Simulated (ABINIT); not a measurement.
# NbTe2 (P-3m1) in ABINIT: optical spectrum with PBEsol

Aim: the optical spectrum of NbTe2 with PBEsol.

Everything below comes from runs of ABINIT 10.8.3 (patched build). Logs are shortened: lines on timing, memory, paths and dates and some standing lists are left out, and cuts for length are marked. The log counts tension as positive stress, the text compression.

**1. Starting point**

It takes space group P-3m1 (No. 164, trigonal). The conventional cell has a = 3.720 Å, b = 3.720 Å, c = 7.148 Å, α = 90.00°, β = 90.00°, γ = 120.00°. Around Te (site symmetry 3m) lie 3 Nb at 2.81 Å. Around Nb (site symmetry -3m) lie 6 Te at 2.81 Å.

Measurements of this composition are mostly on another form, of space group No. 12.

**2. Optical spectrum, PBEsol**

File run.abi:

```
# Datasets
ndtset 3

# Pseudopotentials
pp_dirpath "./"
pseudos "Te.upf, Nb.upf"

# Structure
acell 3.7204640793 3.7204640792 7.1482664684 Angstrom
rprim
     1.0000000000     0.0000000000     0.0000000000
    -0.5000000000     0.8660254038     0.0000000000
     0.0000000000     0.0000000000     1.0000000000
ntypat 2
znucl 52 41
natom 3
typat 1 1 2
xred
            1/3            2/3   0.2543677700
            2/3            1/3   0.7456322300
            0.0            0.0            0.0

# Plane-wave basis
ecut 1006.821291 eV

# k points
ngkpt 8 8 4
nshiftk 1
shiftk 0.0 0.0 0.5
istwfk *1

# Exchange and correlation
ixc -116133

# Bands and occupations
occopt 3
tsmear 0.05 eV

# SCF cycle
nstep 80

# Output
iomode 3
prteig 0
prtebands 0

# Dataset 1: ground state
nband1 27
tolvrs1 1.0e-12
prtden1 1
prtwf1 0
kptopt1 1

# Dataset 2: empty bands at fixed density
iscf2 -3
getden2 1
nband2 32
nbdbuf2 4
tolwfr2 1.0e-12
nstep2 120
prtden2 0
kptopt2 1

# Dataset 3: wave functions and velocity matrix elements in the full zone
optdriver3 8
wfk_task3 "wfk_optics_fullbz"
getwfk3 2
nband3 28
kptopt3 1
prtevk3 1
inclvkb3 2
```

File optic.abi:

```
&FILES
 ddkfile_1 = 'runo_DS3_1_EVK.nc',
 ddkfile_2 = 'runo_DS3_2_EVK.nc',
 ddkfile_3 = 'runo_DS3_3_EVK.nc',
 wfkfile = 'runo_DS3_WFK.nc'
/
&PARAMETERS
 broadening = 0.003675,
 domega = 0.002,
 maxomega = 0.8,
 scissor = 0.000000,
 tolerance = 0.002
/
&COMPUTATIONS
 num_lin_comp = 2,
 lin_comp = 11,33,
 num_nonlin_comp = 0
/
```

Potentials or basis: PseudoDojo NC SR PBEsol v0.4.1 standard.

On the command line:

```console
$ abinit run.abi > log 2>&1
$ optic optic.abi > optic.log 2>&1
```

run.abo:

```text
.Version 10.8.3 of ABINIT
 DATASET    1 : space group P-3 m 1 (#164); Bravais hP (primitive hexag.)
================================================================================
 Values of the parameters that define the memory need for DATASET  1.
     intxc =       0    ionmov =       0      iscf =       7    lmnmax =       6
     lnmax =       6     mgfft =      75  mpssoang =       3    mqgrid =    3699
     natom =       3  nloc_mem =       1    nspden =       1   nspinor =       1
    nsppol =       1      nsym =      12    n1xccc =    2501    ntypat =       2
    occopt =       3   xclevel =       2
       mpw =        6259          nfft =      120000          nkpt =          30
================================================================================
================================================================================
[... 13 lines left out ...]
 DATASET    3 : space group P-3 m 1 (#164); Bravais hP (primitive hexag.)
================================================================================
 Values of the parameters that define the memory need for DATASET  3.
     intxc =       0    ionmov =       0      iscf =       7    lmnmax =       6
     lnmax =       6     mgfft =      75  mpssoang =       3    mqgrid =    3699
     natom =       3  nloc_mem =       1    nspden =       1   nspinor =       1
    nsppol =       1      nsym =      12    n1xccc =    2501    ntypat =       2
    occopt =       3   xclevel =       2
       mpw =        6259          nfft =      120000          nkpt =          30
================================================================================
================================================================================

--------------------------------------------------------------------------------
------------- Echo of variables that govern the present computation ------------
--------------------------------------------------------------------------------
 -outvars: echo values of preprocessed input variables --------
            acell      7.0306581712E+00  7.0306581710E+00  1.3508265900E+01 Bohr
              amu      1.27600000E+02  9.29063800E+01
             ecut      3.70000000E+01 Hartree
           getden1          0
           getden2          1
           getden3          0
           getwfk1          0
           getwfk2          0
           getwfk3          2
             iscf1          7
             iscf2         -3
             iscf3          7
              ixc     -116133
           jdtset        1    2    3
         kptrlatt        8    0    0      0    8    0      0    0    4
          kptrlen      5.40330636E+01
            natom           3
            nband1         27
            nband2         32
            nband3         28
           nbdbuf1          0
           nbdbuf2          4
           nbdbuf3          0
           ndtset           3
            ngfft          40      40      75
             nkpt          30
            nstep1         80
            nstep2        120
            nstep3         80
             nsym          12
           ntypat           2
           occopt           3
        optdriver1          0
        optdriver2          0
        optdriver3          8
           prtden1          1
           prtden2          0
           prtden3          1
        prtebands           0
           prteig           0
           prtevk1          0
           prtevk2          0
           prtevk3          1
            prtwf1          0
            prtwf2          1
            prtwf3          1
            rprim      1.0000000000E+00  0.0000000000E+00  0.0000000000E+00
                      -5.0000000000E-01  8.6602540380E-01  0.0000000000E+00
                       0.0000000000E+00  0.0000000000E+00  1.0000000000E+00
           shiftk      0.00000000E+00  0.00000000E+00  5.00000000E-01
          spgroup         164
           tolvrs1     1.00000000E-12
           tolvrs2     0.00000000E+00
           tolvrs3     0.00000000E+00
           tolwfr1     0.00000000E+00
           tolwfr2     1.00000000E-12
           tolwfr3     0.00000000E+00
           tsmear      1.83746611E-03 Hartree
            typat      1  1  2
         wfk_task1          0
         wfk_task2          0
         wfk_task3          7
           xangst      3.3333097614E-11  2.1480109377E+00  1.8182886009E+00
                       1.8602320397E+00  1.0740054688E+00  5.3299778675E+00
[... 231 lines left out ...]
 -1.7920E+00 -1.1065E+00 -1.1065E+00 -1.1064E+00 -1.1064E+00 -1.1052E+00
 -1.1052E+00 -1.1052E+00 -1.1052E+00 -1.1047E+00 -1.1046E+00 -9.1254E-01
 -9.1254E-01 -9.1190E-01 -2.1721E-01 -1.7833E-01  4.8467E-02  1.6222E-01
  1.6222E-01  1.9817E-01  2.3992E-01  2.4257E-01  2.4257E-01  2.7639E-01
  2.7639E-01  3.7206E-01  3.7206E-01  4.3134E-01  4.4010E-01  5.3962E-01
  5.3962E-01  5.5781E-01
 prteigrs : prtvol=0 or 1, do not print more k-points.

--- !ResultsGS
iteration_state: {dtset: 2, }
comment   : Summary of ground state results
lattice_vectors:
- [  7.0306582,   0.0000000,   0.0000000, ]
- [ -3.5153291,   6.0887286,   0.0000000, ]
- [  0.0000000,   0.0000000,  13.5082659, ]
lattice_lengths: [   7.03066,    7.03066,   13.50827, ]
lattice_angles: [ 90.000,  90.000, 120.000, ] # degrees, (23, 13, 12)
lattice_volume:   5.7825873E+02
convergence: {deltae:  0.000E+00, res2:  0.000E+00, residm:  9.978E-13, diffor:  0.000E+00, }
etotal    :  -2.71655237E+02
entropy   :   0.00000000E+00
fermie    :   2.42751819E-01
cartesian_stress_tensor: null
pressure_GPa: null
xred      :
- [  3.3333E-01,   6.6667E-01,   2.5437E-01, Te]
- [  6.6667E-01,   3.3333E-01,   7.4563E-01, Te]
- [  0.0000E+00,   0.0000E+00,   0.0000E+00, Nb]
cartesian_forces: null
force_length_stats: {min: null, max: null, mean: null, }
...

 Integrated electronic density in atomic spheres:
 ------------------------------------------------
 Atom  Sphere_radius  Integrated_density
    1        2.00000         11.95144270
    2        2.00000         11.95144270
    3        2.00000          9.37983662
================================================================================

 ----iterations are completed or convergence reached----

 Mean square residual over all n,k,spin=   51.731E-14; max=  99.779E-14
 reduced coordinates (array xred) for    3 atoms
       0.333333333333      0.666666666667      0.254367770000
       0.666666666667      0.333333333333      0.745632230000
       0.000000000000      0.000000000000      0.000000000000

 cartesian coordinates (angstrom) at end:
    1      0.00000000003333     2.14801093767505     1.81828860093268
    2      1.86023203966667     1.07400546883753     5.32997786746732
    3      0.00000000000000     0.00000000000000     0.00000000000000
 length scales=  7.030658171155  7.030658170966 13.508265900286 bohr
              =  3.720464079300  3.720464079200  7.148266468400 angstroms
 Eigenvalues (hartree) for nkpt=  30  k points:
 kpt#   1, nband= 32, wtk=  0.00781, kpt=  0.0000  0.0000  0.1250 (reduced coord)
  -1.79202   -1.10650   -1.10650   -1.10640   -1.10640   -1.10523   -1.10523   -1.10522
  -1.10522   -1.10465   -1.10459   -0.91254   -0.91254   -0.91190   -0.21721   -0.17833
   0.04847    0.16222    0.16222    0.19817    0.23992    0.24257    0.24257    0.27639
   0.27639    0.37206    0.37206    0.43134    0.44010    0.53962    0.53962    0.55781
      occupation numbers for kpt#   1
   2.00000    2.00000    2.00000    2.00000    2.00000    2.00000    2.00000    2.00000
   2.00000    2.00000    2.00000    2.00000    2.00000    2.00000    2.00000    2.00000
   2.00000    2.00000    2.00000    2.00000    1.64750    1.04947    1.04947    0.00000
   0.00000    0.00000    0.00000    0.00000    0.00000    0.00000    0.00000    0.00000
 prteigrs : prtvol=0 or 1, do not print more k-points.

--- !EnergyTerms
iteration_state     : {dtset: 2, }
comment             : Components of total free energy in Hartree
kinetic             :  1.31866992982085E+02
hartree             :  6.90196715274943E+01
xc                  : -6.17310710170601E+01
Ewald energy        : -1.57740604204190E+02
psp_core            :  6.95095575877085E+00
local_psp           : -2.08543518416229E+02
non_local_psp       : -5.14768648982921E+01
internal            : -2.71654438267422E+02
'-kT*entropy'       : -8.00282266040286E-04
total_energy        : -2.71655238549688E+02
...

--- !EnergyTermsDC
iteration_state     : {dtset: 2, }
comment             : '"Double-counting" decomposition of free energy'
band_energy         : -2.99667873145898E+01
Ewald energy        : -1.57740604204190E+02
psp_core            :  6.95095575877085E+00
xc_dc               : -9.08980014356497E+01
internal            : -2.71654437195659E+02
'-kT*entropy'       : -8.00282266040286E-04
total_energy_dc     : -2.71655237477925E+02
...

================================================================================
== DATASET  3 ==================================================================

--- !DatasetInfo
iteration_state: {dtset: 3, }
dimensions: {natom: 3, nkpt: 30, mband: 28, nsppol: 1, nspinor: 1, nspden: 1, mpw: 6259, }
cutoff_energies: {ecut:  37.0, pawecutdg:  -1.0, }
electrons: {nelect:   4.50000000E+01, charge:   0.00000000E+00, occopt:   3.00000000E+00, tsmear:   1.83746611E-03, }
meta: {optdriver: 8, wfk_task: 7, }
...

 mkfilename : getwfk/=0, take file _WFK from output of DATASET   2.

--------------------------------------------------------------------------------

 Computation of velocity matrix elements (DDK)

 Parameters extracted from the Abinit header:
    ecut:     37.0
    nkpt:    256
    mband:   32
    nsppol:  1
    nspinor: 1
    useylm:  0
    inclvkb: 2
    bmin: 1, bmax: 32
    Computing diagonal and off-diagonal matrix elements
    Between band index bmin: 1, bmax: 32

== END DATASET(S) ==============================================================
================================================================================

 -outvars: echo values of variables after computation  --------
            acell      7.0306581712E+00  7.0306581710E+00  1.3508265900E+01 Bohr
           etotal1    -2.7165523748E+02
           etotal2    -2.7165523748E+02
           etotal3     0.0000000000E+00
            fcart1    -2.4096216575E-28  6.6611556306E-28 -1.9002913402E-03
                       2.1383397490E-28 -6.5229573810E-28  1.9002913402E-03
                       2.7128190846E-29 -1.3819824960E-29  2.1684043450E-19
            fcart3     0.0000000000E+00  0.0000000000E+00  0.0000000000E+00
                       0.0000000000E+00  0.0000000000E+00  0.0000000000E+00
                       0.0000000000E+00  0.0000000000E+00  0.0000000000E+00
            rprim      1.0000000000E+00  0.0000000000E+00  0.0000000000E+00
                      -5.0000000000E-01  8.6602540380E-01  0.0000000000E+00
                       0.0000000000E+00  0.0000000000E+00  1.0000000000E+00
           strten1     1.3181767769E-04  1.3181767791E-04  8.1747139115E-05
                       0.0000000000E+00  0.0000000000E+00 -1.8858489725E-13
           strten3     0.0000000000E+00  0.0000000000E+00  0.0000000000E+00
                       0.0000000000E+00  0.0000000000E+00  0.0000000000E+00
           xangst      3.3333097614E-11  2.1480109377E+00  1.8182886009E+00
                       1.8602320397E+00  1.0740054688E+00  5.3299778675E+00
                       0.0000000000E+00  0.0000000000E+00  0.0000000000E+00
             xred      3.3333333333E-01  6.6666666667E-01  2.5436777000E-01
                       6.6666666667E-01  3.3333333333E-01  7.4563223000E-01
                       0.0000000000E+00  0.0000000000E+00  0.0000000000E+00
 Calculation completed.
```

Wall time 9.1 min (1 thread of Intel Xeon Platinum 8259CL at 2.50GHz (Skylake/Cascade Lake), shared host); peak memory 0.87 GiB.

What came out:

```
Free energy   : -7392.1156 eV
Pressure      : -3.4 GPa
Largest force : 0.098 eV/Å
```

Forces in eV/Å, atoms in the order of the input:
```
Te   0.000  0.000 -0.098
Te   0.000  0.000  0.098
Nb   0.000  0.000  0.000
```

Stress tensor (GPa, compression positive):
```
-3.88  0.00  0.00
 0.00 -3.88  0.00
 0.00  0.00 -2.41
```

Dielectric function (mean over the directions given):
| energy (eV) | real part | imaginary part |
| --- | --- | --- |
| 0.33 | 30.08 | 9.93 |
| 0.98 | 11.85 | 12.79 |
| 1.63 | 10.22 | 8.46 |
| 2.29 | 6.70 | 8.42 |
| 2.94 | 7.79 | 8.37 |
| 3.70 | 4.57 | 14.94 |
| 4.35 | 1.82 | 10.52 |
| 5.01 | 0.65 | 9.16 |
| 5.66 | -0.13 | 5.73 |
| 6.31 | -0.03 | 7.07 |
| 7.08 | -0.78 | 5.84 |
| 7.73 | -1.50 | 4.57 |
| 8.38 | -2.27 | 4.93 |
| 9.03 | -2.79 | 3.98 |
| 9.69 | -2.53 | 2.86 |
| 10.45 | -2.58 | 1.68 |
| 11.10 | -2.02 | 1.13 |
| 11.76 | -1.37 | 0.87 |
| 12.41 | -1.38 | 0.82 |
| 13.06 | -1.11 | 0.41 |
| 13.82 | -0.81 | 0.12 |
| 14.48 | -0.51 | 0.09 |
| 15.13 | -0.31 | 0.06 |
| 15.78 | -0.14 | 0.03 |
| 16.44 | -0.01 | 0.02 |
| 17.20 | 0.12 | 0.02 |
| 17.85 | 0.21 | 0.02 |
| 18.50 | 0.28 | 0.02 |
| 19.16 | 0.35 | 0.02 |
| 19.92 | 0.42 | 0.01 |

Caveat: the intraband (Drude) term is left out; spectra need much finer meshes, so this one isn't converged; independent-particle spectra lack excitons; this functional lacks dispersion, which binds the layers, so the pressure and a relaxed spacing across them are unreliable.
